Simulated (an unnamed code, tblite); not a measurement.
## A script for CdTe (GFN1-xTB)

These are simulated results from tblite 0.8.0, not measurements. The cell began as a database structure and was relaxed with r2SCAN in plane waves (unnamed code). All runs are without spin polarisation.

The symmetry is P6_3mc (No. 186, hexagonal); conventional cell a = 4.634 Å, c = 7.596 Å, 35.32 Å³ an atom. Around Cd lie 4 Te at 2.84 Å; around Te lie 4 Cd at 2.84 Å.

tblite solves periodic systems at the zone centre alone, so the script builds a cluster of 3×3×2 conventional cells (72 atoms), which folds in a coarse mesh of k points.

The script, run.py:

```python
import json
from ase import Atoms
from ase.build import make_supercell
from ase.units import Bohr, GPa, Hartree
from tblite.interface import Calculator

atoms = Atoms(['Cd', 'Cd', 'Te', 'Te'],
              cell=[[4.63408649, 0.0, 0.0], [-2.31704324, 4.01323662, 0.0], [0.0, 0.0, 7.59629688]],
              scaled_positions=[[0.333333333, 0.666666667, 0.000265834], [0.666666667, 0.333333333, 0.500265834], [0.333333333, 0.666666667, 0.374734166], [0.666666667, 0.333333333, 0.874734166]],
              pbc=True)
cluster = make_supercell(atoms, [[3, 0, 0], [0, 3, 0], [0, 0, 2]])
calc = Calculator('GFN1-xTB', cluster.numbers, cluster.positions / Bohr, lattice=cluster.cell[:] / Bohr, periodic=cluster.pbc)
calc.set('temperature', 0.02 / Hartree)
calc.set('max-iter', 150)
res = calc.singlepoint()
levels = res.get('orbital-energies') * Hartree
nv = round(res.get('orbital-occupations').sum() / 2)
cells = len(cluster) // len(atoms)
out = {'energy_per_cell': res.get('energy') * Hartree / cells, 'homo': levels[nv - 1], 'lumo': levels[nv],
       'stress': (-res.get('virial') * Hartree / cluster.get_volume() / GPa).tolist(), 'charges': res.get('charges')[:len(atoms)].tolist(), 'electrons': 2 * nv / cells}
json.dump(out, open('results.json', 'w'))
for key, value in out.items():
    print(key, value)
```

Command: `python run.py`.

The log:

```
------------------------------------------------------------
  cycle        total energy    energy error   density error
------------------------------------------------------------
      1     -169.8799542840  -1.6955713E+02   5.0409332E-01
      2     -169.3342763166   5.4567797E-01   2.9704365E-01
      3     -168.6210661260   7.1321019E-01   3.1003014E-01
      4     -170.8013428577  -2.1802767E+00   1.5090816E-02
      5     -170.8028459072  -1.5030495E-03   2.9177985E-03
      6     -170.8029689401  -1.2303281E-04   9.9405827E-04
      7     -170.8029753854  -6.4453693E-06   6.1976770E-04
      8     -170.8029890867  -1.3701233E-05   6.4400838E-05
      9     -170.8029891732  -8.6561727E-08   1.1450867E-05
------------------------------------------------------------

energy_per_cell -258.21033736157443
homo -9.036823735099802
lumo -9.036823733050376
stress [[2.3028105610431777, 1.8370786260079985e-05, -7.650801060796116e-08], [1.837078625989943e-05, 2.302831855519948, 4.4171960137171295e-08], [-7.65080106615965e-08, 4.41719601349423e-08, 2.0507378776314265]]
charges [0.10923279964532606, 0.10924087009524641, -0.10924174382058885, -0.1092391231840528]
electrons 16.0
```

The cycle table is in hartree for the whole cluster, and the lines after it are in eV (the energy for one cell). The printed stress is in GPa and positive in compression, and the pressure is its mean diagonal.

GFN1-xTB gives no gap at the points read. On the same cell, plane-wave PBE (unnamed code, 6×6×4 k points and the special points) gives a gap of 0.70 eV and r2SCAN a gap of 1.21 eV; on shared hosts these took about 13 and 26 core-seconds on the 4-atom cell. Spin-orbit coupling, left out in all these runs, can cut or reorder the gap by tenths of an eV, up to about 1 eV with Pb or Bi. This method closes a gap that PBE finds, a failure in kind.

The same script was run on cells scaled at fixed shape and fractional coordinates:

```csv
volume (Å³/atom),energy (meV/atom),"pressure (GPa, positive in compression)",gap (eV)
31.08,150.6,9.87,0.37
33.20,51.3,5.60,0.04
35.32,0.0,2.22,0.00
37.44,-11.1,-0.39,0.00
39.56,7.5,-2.31,0.00
```

A Birch-Murnaghan fit puts the minimum at 37.12 Å³/atom, 5.1 % above the given cell, with a bulk modulus of 42.1 GPa at fixed shape.

xTB was fitted mostly to molecules, and a small cluster samples few k points, so gaps, pressures and kinks along a curve can be far from a solid's.

Spin-orbit coupling is left out, which matters wherever the heavy atoms make up the band edges.
